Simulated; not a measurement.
Computed with an electronic-structure code, DFT PBE, scalar-relativistic, plane waves, PAW. All cells share a 420 eV cutoff and Γ-centred k meshes spaced at most 0.3 Å⁻¹ (0.19 for metals, 2π included).

Temperature and zero-point effects are left out. Larger cells and other orderings weren't all tried, so the list isn't exhaustive. The k mesh leaves about 4 meV/atom of noise in metals. Spin–orbit coupling is left out. No run is spin-polarised.

4 distinct structures were compared, and only named types are asked about.

(1) Which is lower for TaBe3, the Cu3Au (L1_2) or the A15 structure, and by how much?

Results:

(1) The Cu3Au (L1_2) structure, by 594 meV/atom. It takes 11.0 Å³/atom against 11.5.

Cost: 6 of the runs behind this (PBE cell relaxation) took 17 s to 6.6 min of wall time each (median 63 s), on 1 to 4 threads of Arm Neoverse V2 (where recorded). Some shared hosts; development build.
